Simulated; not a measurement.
## Settings compared: CsScCl₃

The input file (plane waves):

```yaml
crystal:
  lattice:
    - [7.385714, 0.0, 0.0]
    - [-3.692857, 6.39622, 0.0]
    - [0.0, 0.0, 6.074373]
  atoms:
    - { symbol: Cl, position: [0.1611, 0.8389, 0.25] }
    - { symbol: Cl, position: [0.3222, 0.1611, 0.75] }
    - { symbol: Cl, position: [0.1611, 0.3222, 0.25] }
    - { symbol: Cl, position: [0.8389, 0.1611, 0.75] }
    - { symbol: Cl, position: [0.6778, 0.8389, 0.25] }
    - { symbol: Cl, position: [0.8389, 0.6778, 0.75] }
    - { symbol: Sc, position: [0.0, 0.0, 0.0] }
    - { symbol: Sc, position: [0.0, 0.0, 0.5] }
    - { symbol: Cs, position: [0.3333, 0.6667, 0.75] }
    - { symbol: Cs, position: [0.6666, 0.3333, 0.25] }
  symmetry: { tolerance: 0.0003 }
kpoints:
  mp_grid: { grid: [3, 3, 3], shift: [0, 0, 0] }
magnetization:
  spin_polarized: false
scf:
  occupations: { method: fermi_dirac }
hamiltonian:
  pseudopotentials: { kind: paw }
  xc: pbe
total_charge: -2
basis:
  ecutwfc: 420
output:
  forces: true
  stress: true
  eigenvalues: true
  write_density: true
  write_potential: true
  elf: true
  volumetric_format: npy
```

Launch command:

```bash
dft run input.yaml --threads 1 --pin off --max-ram 2560MiB --backend cpu --events-out ev --progress --plain --runs-dir out
```

Origin of the cell: a database entry, scaled a little.

The smearing width isn't typed, so it takes its default of 0.1 eV.

Output of this run (shortened):

```
SCF iter   1: F=—  HF=-22094.325308 eV  Δρ=3.10e-2  dr2=7.58e0
SCF iter   2: F=—  HF=-22093.336340 eV  Δρ=1.47e-2  dr2=7.21e-1
SCF iter   3: F=—  HF=-22093.196231 eV  Δρ=6.52e-3  dr2=3.16e-1
SCF iter   4: F=—  HF=-22093.167132 eV  Δρ=3.94e-3  dr2=1.25e-1
SCF iter   5: F=—  HF=-22093.152177 eV  Δρ=1.15e-3  dr2=1.47e-2
SCF iter   6: F=—  HF=-22093.150906 eV  Δρ=2.76e-4  dr2=2.38e-4
SCF iter   7: F=—  HF=-22093.150911 eV  Δρ=6.01e-5  dr2=1.54e-5
SCF iter   8: F=—  HF=-22093.150847 eV  Δρ=1.41e-5  dr2=5.93e-7
SCF iter   9: F=-22093.150847 eV  HF=-22093.150847 eV  Δρ=3.29e-6  dr2=6.24e-8
SCF 1 converged in 9 iterations: F = -22093.150847 eV  dr2 = 6.24e-8
SCF converged after 9 iterations
Free energy (F): -22093.150847 eV
Harris-Foulkes:  -22093.150847 eV  (|F-HF|=6.73e-9)
Internal energy: -22092.872181 eV  (E = F + TS)
E sigma→0 (E₀):  -22093.011514 eV
Entropy (-TS):   -0.278666 eV (-27.867 meV/atom)
Fermi energy:    8.837186 eV
--- Per-component energies (eV) ---
  E_band       = -536.462158
  E_kinetic    = 1815.327015
  E_local      = -4849.438452  (includes V_loc(G=0)·N_el)
  E_nonlocal   = 408.069747
  E_hartree    = 1813.106463
  E_xc         = -1223.193554
  E_vxc        = -1273.942728  (∫ρ·V_xc dr)
  E_paw        = -16005.772653  (= ΣΔE_a)
  E_vpaw       = -262.701078  (= ΣTr[D̂ρ^β])
  E_aug_tail   = 0.000558  (compensation charges beyond the density's cutoff)
  E_ewald      = -4050.971305
  E_smearing   = -0.278666  (= −TS)
  E_deformation_potential = -23.651508  (in the stress; not in F)
  Σ components = -22093.150847   (vs F -22093.150847, Δ=0.00e0)
--- Forces (eV/Å), atoms counted from 1 ---
  atom   1  Cl     0.681436    -0.393427    -0.000000
  atom   2  Cl     0.681436     0.393427    -0.000000
[… 3 lines left out …]
  atom   6  Cl     0.000000    -0.786855     0.000000
  atom   7  Sc     0.000000     0.000000     0.000000
  atom   8  Sc     0.000000     0.000000    -0.000000
  atom   9  Cs     0.000000    -0.000000    -0.000000
  atom  10  Cs    -0.000000     0.000000     0.000000
  max |Σ_I F_I| component: 2.22e-16 eV/Å
--- Stress (GPa, compression-positive) ---
        0.310582       0.000000      -0.000000
       -0.000000       0.310582       0.000000
       -0.000000       0.000000      -2.275259
  P = ⅓ Tr σ = -0.5514 GPa (-5.514 kbar)
```

The same input was run again with these changes:

1. `hamiltonian.hubbard` default → { sites: [{ species: Sc, l: d, u_eff: 4.0 }], double_counting: fll }
2. `scf.occupations.method` fermi_dirac → tetrahedron_uncorrected; `magnetization` { spin_polarized: false } → { spin_polarized: true } (starts: ferro); typed moments: Cl1 3, Cl2 2, Cl3 2, Cl4 3, Cl5 3, Cl6 1, Sc7 1, Sc8 3, Cs9 3, Cs10 3
3. `hamiltonian.hubbard` default → { sites: [{ species: Sc, l: d, u_eff: 1.0 }], double_counting: fll }; `basis.xc_grid` default → 1
4. `kpoints.mp_grid.grid` [3, 3, 3] → [1, 1, 1]; `scf.max_iter` default → 75

```json
{"run": "base", "end": "converged", "SCF iterations": "9", "P (GPa)": "–", "max force component (eV/Å)": "0.787", "moment (μB)": "–", "ΔE(σ→0) (meV/atom)": "0"}
{"run": "1", "end": "converged", "SCF iterations": "12", "P (GPa)": "–", "max force component (eV/Å)": "1.040", "moment (μB)": "–", "ΔE(σ→0) (meV/atom)": "–"}
{"run": "2", "end": "converged", "SCF iterations": "19", "P (GPa)": "–", "max force component (eV/Å)": "0.861", "moment (μB)": "1.88", "ΔE(σ→0) (meV/atom)": "0.38"}
{"run": "3", "end": "converged", "SCF iterations": "11", "P (GPa)": "–", "max force component (eV/Å)": "0.817", "moment (μB)": "–", "ΔE(σ→0) (meV/atom)": "–"}
{"run": "4", "end": "converged", "SCF iterations": "11", "P (GPa)": "–", "max force component (eV/Å)": "0.625", "moment (μB)": "–", "ΔE(σ→0) (meV/atom)": "-59.91"}
```

Energies are compared only where functional, datasets, charge and starting cell are the same.

Not properties of the system: run 4 (one k-point for a small cell).

Caveats of the base run: charged cell with a uniform background, whose pressure depends on convention; the k mesh is coarse if the cell is a metal.

Run 2: a starting moment was lost; one start, so the magnetic state may not be the lowest.

The base run ran for 5 s on 1 thread of Intel(R) Xeon(R) 6975P-C (Granite Rapids) (shared host), peak memory 0.57 GiB, from the program's own first density.
